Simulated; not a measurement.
**Zr3Al: what changed settings do**

The reference input for the program (plane-wave DFT with PAW):

```yaml
crystal:
  lattice:
    - [4.3917, 0.0, 0.0]
    - [0.0, 4.3917, 0.0]
    - [0.0, 0.0, 4.3917]
  atoms:
    - { symbol: Zr, position: [0.0, 0.5, 0.5] }
    - { symbol: Zr, position: [0.5, 0.0, 0.5] }
    - { symbol: Zr, position: [0.5, 0.5, 0.0] }
    - { symbol: Al, position: [0.0, 0.0, 0.0] }
basis:
  ecutwfc: 420
kpoints:
  mp_grid: { grid: [4, 4, 4] }
hamiltonian:
  xc: pbe
scf:
  occupations: { method: gaussian, width: 0.1 }
output:
  forces: true
  stress: true
  eigenvalues: true
```

Command:

```bash
dft run input.yaml --threads 1 --pin off --max-ram 1331MiB --backend cpu --events-out ev --progress --plain --runs-dir out
```

The run converges in 6 SCF iterations on 10 irreducible k-points: pressure -0.75 GPa, no gap.

Settings here are deliberately varied, not converged. Each trial's input is given as a difference from the reference's; energies are extrapolated to zero smearing where there is one, and pressure is positive in compression.

**Question.** Trial 1:

```diff
 kpoints:
-  mp_grid: { grid: [4, 4, 4] }
+  mp_grid: { grid: [1, 1, 1] }
 hamiltonian:
-  xc: pbe
+  xc: lda
+  dispersion: none
 scf:
+  mixing: { algorithm: msr1 }
+  initial_density: { chi_scale: 0, normalization: atom }
+  max_iter: 30
+  convergence: { dr2_threshold: "1e-5 eV" }
+  self_checks: high
+accuracy: low
```

What happens?

**Answer.** The run converges in 6 SCF iterations on 1 irreducible k-point: pressure -40.99 GPa, no gap. It warns that the SCF threshold is loose for the forces; that the SCF threshold is loose for the stress.

**Question.** Trial 2:

```diff
 kpoints:
-  mp_grid: { grid: [4, 4, 4] }
+  mp_grid: { grid: [4, 2, 3] }
 scf:
-  occupations: { method: gaussian, width: 0.1 }
+  occupations: { method: fermi_dirac }
```

What does the program give?

**Answer.** The run converges in 6 SCF iterations on 12 irreducible k-points: energy 5.96 meV per atom below the reference, pressure -0.89 GPa, no gap. It warns that the mesh lowers the symmetry.

**Question.** Trial 3 (volume scaled):

```diff
 crystal:
   lattice:
-    - [4.3917, 0.0, 0.0]
-    - [0.0, 4.3917, 0.0]
-    - [0.0, 0.0, 4.3917]
+    - [3.9615458387, 0.0, 0.0]
+    - [0.0, 3.9615458387, 0.0]
+    - [0.0, 0.0, 3.9615458387]
 scf:
-  occupations: { method: gaussian, width: 0.1 }
+  occupations: { method: methfessel_paxton, width: 0.11 }
+  mixing: { beta: 0.85, ndim: 1 }
+  max_iter: 71
```

What does the program give?

**Answer.** The run converges in 7 SCF iterations on 10 irreducible k-points: energy 703 meV per atom above the reference, pressure 51.26 GPa, no gap.

**Question.** Trial 4:

```diff
 hamiltonian:
-  xc: pbe
+  xc: pbesol
 scf:
-  occupations: { method: gaussian, width: 0.1 }
+  occupations: { method: fermi_dirac, width: "1000 K" }
```

What happens?

**Answer.** The run converges in 6 SCF iterations on 10 irreducible k-points: pressure -4.11 GPa, no gap.

**Question.** Trial 5 (volume scaled):

```diff
 crystal:
   lattice:
-    - [4.3917, 0.0, 0.0]
-    - [0.0, 4.3917, 0.0]
-    - [0.0, 0.0, 4.3917]
+    - [4.8175249873, 0.0, 0.0]
+    - [0.0, 4.8175249873, 0.0]
+    - [0.0, 0.0, 4.8175249873]
 kpoints:
-  mp_grid: { grid: [4, 4, 4] }
+  mp_grid: { grid: [4, 1, 2] }
 scf:
-  occupations: { method: gaussian, width: 0.1 }
+  occupations: { method: methfessel_paxton, width: 0.011 }
+  algorithm: density_mixing
+  max_iter: 78
```

How does this run end?

**Answer.** The run converges in 9 SCF iterations on 6 irreducible k-points: energy 400 meV per atom above the reference, pressure -20.45 GPa, no gap. It warns that the mesh lowers the symmetry.

**Question.** Trial 6:

```diff
 kpoints:
-  mp_grid: { grid: [4, 4, 4] }
+  mp_grid: { grid: [4, 3, 1] }
 scf:
+  mixing: { beta: 0.19, preconditioner: kerker_dos }
+  initial_density: { chi_scale: 0, normalization: atom }
+  max_iter: 30
+  convergence: { dr2_threshold: "1e-7 eV" }
```

What happens?

**Answer.** The run converges in 9 SCF iterations on 6 irreducible k-points: energy 394 meV per atom below the reference, pressure -10.28 GPa, no gap. It warns that the SCF threshold is loose for the stress; that the mesh lowers the symmetry.

Wall times with 4 atoms in the input: LDA single point, 0.63 s; PBE single point (5 runs), 1.4 to 2 s each; PBEsol single point, 2.4 s. They ran on one thread (processor not recorded). The times give a sense of scale, and aren't a controlled comparison. The program was a development build.
